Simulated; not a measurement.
Response of SrGaSiH to small distortions

```
Sr Ga Si H
1.0
     4.18810    0.00000    0.00000
    -2.09405    3.62700    0.00000
     0.00000    0.00000    5.00250
Sr Ga Si H
1 1 1 1
Direct
  0.00000 0.00000 0.00000
  0.66667 0.33333 0.54940
  0.33333 0.66667 0.44440
  0.66667 0.33333 0.90310
```

Atoms are numbered in the order listed.

The cell is COD entry 4124020, as deposited and not checked against the literature; nothing was relaxed.

The calculation used an electronic-structure code, DFT, PBEsol, PAW with the program's default frozen-core files, scalar-relativistic.

The runs use a Γ-centred 7×7×5 k mesh, Fermi–Dirac smearing of 0.02 eV, cutoff 420 eV, no spin polarisation; the PAW files were made with PBE, and the program remakes their frozen cores for this functional.

The unchanged cell is at -2.36 GPa.

Semilocal functionals give too small gaps.

x, y and z are the Cartesian axes of the cell as listed; fractional coordinates follow a strain, and an engineering shear is twice the off-diagonal strain component.

Vzz stands for the principal value of largest size of the field-gradient tensor, whatever its axis.

No spin–orbit coupling: at heavy atoms the gradients can be off by tens of per cent for that reason.

With this change (equal xy, yz and zx engineering shear strains of -2 %), what becomes of the energy and stress and forces and field gradients and gap?

Energy change +2.4 meV/atom; stress change (xx, yy, zz, yz, xz, xy) -0.30, 0.37, 0.05, 0.80, 0.46, 0.83 GPa, compression positive; change of the force on Si3 (0.010, -0.059, 0.001) eV/Å; Vzz in 10²¹ V/m²: Sr1 3.46 → 3.50 (η = 0.24), Ga2 5.80 → 5.78 (η = 0.15), Si3 -2.63 → -2.67 (η = 0.17), H4 0.28 → 0.28 (η = 0.04); gap on the k mesh 0.66 → 0.51 eV.

With this change (equal xy, yz and zx engineering shear strains of -1 %), what becomes of the energy and stress and forces and field gradients and gap?

Energy change +0.6 meV/atom; stress change (xx, yy, zz, yz, xz, xy) -0.15, 0.17, 0.01, 0.40, 0.23, 0.42 GPa, compression positive; change of the force on Si3 (0.006, -0.030, 0.000) eV/Å; Vzz in 10²¹ V/m²: Sr1 3.46 → 3.47 (η = 0.12), Ga2 5.80 → 5.79 (η = 0.08), Si3 -2.63 → -2.64 (η = 0.09), H4 0.28 → 0.28 (η = 0.03); gap on the k mesh 0.66 → 0.60 eV.

With this change (equal xy, yz and zx engineering shear strains of +1 %), what becomes of the energy and stress and forces and field gradients and gap?

Energy change +0.6 meV/atom; stress change (xx, yy, zz, yz, xz, xy) 0.17, -0.15, 0.01, -0.39, -0.24, -0.42 GPa, compression positive; change of the force on Si3 (-0.007, 0.030, 0.000) eV/Å; Vzz in 10²¹ V/m²: Sr1 3.46 → 3.47 (η = 0.12), Ga2 5.80 → 5.79 (η = 0.08), Si3 -2.63 → -2.64 (η = 0.09), H4 0.28 → 0.28 (η = 0.01); gap on the k mesh 0.66 → 0.62 eV.

With this change (equal xy, yz and zx engineering shear strains of +2 %), what becomes of the energy and stress and forces and field gradients and gap?

Energy change +2.4 meV/atom; stress change (xx, yy, zz, yz, xz, xy) 0.34, -0.27, 0.05, -0.78, -0.47, -0.84 GPa, compression positive; change of the force on Si3 (-0.015, 0.061, 0.001) eV/Å; Vzz in 10²¹ V/m²: Sr1 3.46 → 3.50 (η = 0.23), Ga2 5.80 → 5.78 (η = 0.16), Si3 -2.63 → -2.66 (η = 0.18), H4 0.28 → 0.28 (η = 0.04); gap on the k mesh 0.66 → 0.55 eV.

Time and hardware: 5 timed runs behind this (inputs of 4 atoms) took 21 to 80 s of wall time each (median 31 s), on one thread of AMD EPYC 7R43 (Zen 3). Launch command: `dft run input.yaml --threads 1 --pin off --max-ram 4096MiB --backend cpu --events-out ev --progress --plain --runs-dir out`. The hosts were shared with other jobs. The program was a development build.
